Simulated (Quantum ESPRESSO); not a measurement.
## LiO: equation of state with LDA

LiO:

```
CELL_PARAMETERS angstrom
2.53812 0.00000 0.00000
0.00000 2.53812 0.00000
0.00000 0.00000 2.53812
ATOMIC_POSITIONS crystal
O 0.00000 0.00000 0.00000
Li 0.50000 0.50000 0.50000
```

The cell comes from a database or a generator and needn't be the stable form of this composition.

* Program: Quantum ESPRESSO 7.5
* Task: equation of state
* Functional: LDA
* Potentials or basis: PseudoDojo 0.4.1 SR LDA standard
* Cutoff: 1143 eV
* Density cutoff: 4572 eV
* k mesh: 10 × 10 × 10
* Occupations: fermi-dirac, width 0.05 eV
* Spin: no spin polarisation
* Form of the LDA correlation: PW92
* Mixing beta: 0.5
* Most SCF iterations: 120
* SCF threshold: 4e-10 Ry

* Equilibrium volume: 6.98 Å³/atom (rough: see the caveat)
* Bulk modulus: 114 GPa (rough)

Energy against volume, from the lowest point:
| volume (Å³/atom) | energy (meV/atom) |
| --- | --- |
| 7.685 | 0.00 |
| 7.848 | 9.86 |
| 8.012 | 21.13 |
| 8.175 | 33.66 |
| 8.339 | 47.28 |
| 8.502 | 61.88 |
| 8.666 | 77.33 |

All runs of the series together: 61 s on 1 thread of Arm Neoverse V1 (shared host).

Caveat: the minimum lies near or beyond the end of the volumes run.
